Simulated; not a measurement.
Si:

```xyz
2
Lattice="0.0000 2.7219 2.7219 2.7219 0.0000 2.7219 2.7219 2.7219 0.0000" Properties=species:S:1:pos:R:3 pbc="T T T"
Si    2.7219    2.7219    2.7219
Si    4.0828    4.0828    4.0828
```

Program: an electronic-structure code. Alike in all runs: task band structure; potentials or basis built-in PAW; no spin polarisation; cell as given; k mesh 4 × 4 × 4; cutoff (eV) 420; smearing fermi-dirac 0.05 eV; the mesh is coarse, so values aren't converged.

**Question.** Order these runs on this cell by their pressure, lowest first.
A. level HF
B. level PBEsol0
C. level HSE03

**Answer.** B (-1.0 GPa), C (0.6 GPa), A (4.3 GPa).

Caveats: all runs use coarse meshes; the PAW data sets come from PBE, with cores solved anew for the run's functional, which leaves a small shift of forces and pressure; the thresholds are loose for stress.

Time and hardware: 3 timed runs behind this (inputs of 2 atoms) needed 2.5 to 2.8 min of wall time each, on 2 threads of Intel Xeon at 2.5 GHz (Skylake/Cascade Lake). The hosts were shared, and the program was a development build.
